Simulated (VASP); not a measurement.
Set up this calculation in VASP 6.6.1, as the native input.

| Property | Result |
| --- | --- |
| Task | single point |
| Functional | PBE |
| Potentials or basis | VASP PAW PBE potentials, release 64 (Zr_sv_GW, S_GW) |
| Cutoff | 450 eV |
| k mesh | 3 × 3 × 2 |
| Occupations | gaussian, width 0.02 eV |
| Spin | no spin polarisation |
| Further INCAR settings | ALGO = Fast; EDIFF = 1e-06; NBANDS = 26 |

The structure of ZrS lies in POSCAR:

```
ZrS
1.0
    3.5500000000      0.0000000000      0.0000000000
    0.0000000000      3.5500000000      0.0000000000
    0.0000000000      0.0000000000      6.3100000000
Zr S
2 2
Direct
    0.5000000000      0.0000000000      0.8100000000
    0.0000000000      0.5000000000      0.1900000000
    0.5000000000      0.0000000000      0.3100000000
    0.0000000000      0.5000000000      0.6900000000
```

One way to write it, as run:

INCAR

```
SYSTEM = ZrS
ALGO = Fast
EDIFF = 1E-6
ENCUT = 450
GGA = PE
ISIF = 2
ISMEAR = 0
LASPH = .True.
LCHARG = .True.
LELF = .True.
LREAL = .False.
LVHAR = .True.
LWAVE = .False.
NBANDS = 26
NELM = 80
PREC = Accurate
SIGMA = 0.02
```

KPOINTS

```
k-points
0
Gamma
  3 3 2
  0 0 0
```

Potentials or basis: VASP PAW PBE potentials, release 64 (Zr_sv_GW, S_GW).

Command:

```console
$ cat potpaw_PBE.64/Zr_sv_GW/POTCAR potpaw_PBE.64/S_GW/POTCAR > POTCAR
$ mpirun -np 1 vasp_std > vasp.out
```

It gave:

```
Pressure               : -5.8 GPa
Largest force          : 0.549 eV/Å
Band gap on the k mesh : none (metal or under the smearing width)
```

Caveat: the k mesh is coarse (spacing up to 0.59 Å⁻¹), so the values aren't converged.

Run time: 19 s on 1 thread of AMD EPYC 9R45 (Zen 5) (shared host), peak memory 0.16 GiB.
